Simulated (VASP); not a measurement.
Crystal: TiZnO3.

```
Ti Zn O
1.0
     2.56460    1.48067    4.69462
    -2.56460    1.48067    4.69462
     0.00000   -2.96135    4.69462
Ti Zn O
2 2 6
Direct
  0.14560 0.14560 0.14560
  0.85440 0.85440 0.85440
  0.36068 0.36068 0.36068
  0.63932 0.63932 0.63932
  0.43677 0.77646 0.05050
  0.05050 0.43677 0.77646
  0.77646 0.05050 0.43677
  0.56323 0.22354 0.94950
  0.22354 0.94950 0.56323
  0.94950 0.56323 0.22354
```

The cell is a database's computed one.

```yaml
Program: VASP 6.6.1
Task: relaxation of cell and atoms
Functional: PBE
Dispersion: D3(BJ)
Potentials_or_basis: VASP PAW PBE potentials, release 64 (Ti_sv, Zn, O)
Cutoff: 600 eV
k_mesh: 6 × 6 × 6
Occupations: gaussian, width 0.03 eV
Spin: no spin polarisation
```

At the start: pressure -4.4 GPa; volume 10.70 Å³/atom.

Where does the relaxation end?

Over 13 steps the energy falls by 3.7 meV/atom and the volume is 10.43 Å³/atom (-2.5 %); space group R-3 (No. 148, to 0.05 Å).

The path:
| step | energy change (eV) | largest force (eV/Å) | pressure (GPa) | volume (Å³) |
| --- | --- | --- | --- | --- |
| 1 | 0.0000 | 0.0505 | -4.38 | 106.96 |
| 2 | -0.0007 | 0.3711 | 4.52 | 102.50 |
| 3 | -0.0322 | 0.1557 | -0.16 | 104.68 |
| 4 | -0.0322 | 0.1606 | 0.01 | 104.63 |
| 5 | -0.0362 | 0.0091 | 0.10 | 104.26 |
| 6 | -0.0362 | 0.0103 | 0.09 | 104.26 |
| 7 | -0.0366 | 0.0123 | -0.05 | 104.32 |
| 8 | -0.0366 | 0.0127 | -0.15 | 104.35 |
| 9 | -0.0367 | 0.0147 | 0.11 | 104.23 |
| 10 | -0.0367 | 0.0112 | 0.03 | 104.27 |
| 11 | -0.0367 | 0.0114 | 0.02 | 104.28 |
| 12 | -0.0367 | 0.0120 | 0.02 | 104.28 |
| 13 | -0.0367 | 0.0076 | 0.01 | 104.28 |

Final structure:
```
CELL_PARAMETERS angstrom
2.54734 1.47071 4.63914
-2.54734 1.47071 4.63914
0.00000 -2.94141 4.63914
ATOMIC_POSITIONS crystal
Ti 0.14571 0.14571 0.14571
Ti 0.85429 0.85429 0.85429
Zn 0.36078 0.36078 0.36078
Zn 0.63922 0.63922 0.63922
O 0.43699 0.77541 0.05036
O 0.05036 0.43699 0.77541
O 0.77541 0.05036 0.43699
O 0.56301 0.22459 0.94964
O 0.22459 0.94964 0.56301
O 0.94964 0.56301 0.22459
```

Time and hardware: the PBE+D3(BJ) cell relaxation behind this (10 atoms in its input) needed 10 min of wall time on 4 MPI ranks of Intel Xeon Platinum 8488C (Sapphire Rapids). Command: `mpirun -np 4 vasp_std > vasp.out`. The host was shared, so the time is rough.
